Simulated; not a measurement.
Runs of the program on HfS2. Symmetry: P-3m1, No. 164, trigonal system. Conventional cell: a = 3.640 Å, b = 3.640 Å, c = 6.056 Å, α = 90.00°, β = 90.00°, γ = 120.00°. Hf (site symmetry -3m) has 6 S at 2.54 Å as nearest neighbours. S (site symmetry 3m) has 3 Hf at 2.54 Å as nearest neighbours. The cell is a database's computed one.

```csv
task,level,spin,cell,k mesh,cutoff (eV),smearing,points for each segment of the path,atoms under strain,gap on the mesh (eV),pressure (GPa),relaxed volume (Å³/atom)
band structure,r2SCAN,"SOC, no magnetisation",as given,8 × 8 × 5,500,fermi-dirac 0.05 eV,14,-,1.52,0.6,-
relaxation of cell and atoms,BPBE,off,relaxed,8 × 8 × 5,420,fermi-dirac 0.05 eV,-,-,(a),0.0,34.14
relaxation of cell and atoms,revPBE+D4,off,relaxed,8 × 8 × 5,420,fermi-dirac 0.05 eV,-,-,0.90,0.0,(c)
elastic constants,PBEsol,off,as given,7 × 7 × 4,420,fixed,-,relaxed,1.14,(b),-
```

Alike in all rows: potentials or basis built-in PAW.

Q: Estimate the missing entries.

A: (a) 1.31; (b) -1.4; (c) 21.58.

Caveats: the PAW data sets come from PBE, with cores solved anew for the run's functional, which leaves a small shift of forces and pressure; odd divisions of the mesh miss points on the zone boundary, where band edges often lie, so the gap on the mesh can be too wide (some runs); spin-orbit coupling is left out, which moves the levels of the heavy elements (some runs); the plane-wave basis is chosen anew once the cell has moved, so the energies of steps on either side of that aren't comparable (some runs); the volume moved by over 15 % (some runs); this functional lacks dispersion, which binds the layers, so the pressure and a relaxed spacing across them are unreliable (some runs).

A k mesh can miss the band edges, and rows without SOC leave out spin-orbit coupling on Hf.

Runs at the PBE level aren't shown here.

Wall-clock times with 3 atoms in the input: revPBE+D4 cell relaxation, 9.2 s; BPBE cell relaxation, 32 s; PBEsol elastic-constant run, 39 s; r2SCAN band structure with spin-orbit coupling, 66 s. They ran on 2 threads of Intel Xeon Platinum 8488C (Sapphire Rapids). Launch command: `dft run input.yaml --threads 2 --pin off --max-ram 5120MiB --backend cpu --events-out ev --progress --plain --runs-dir out`. The times give a sense of scale, and aren't a controlled comparison. The hosts were shared with other jobs. The program was a development build.
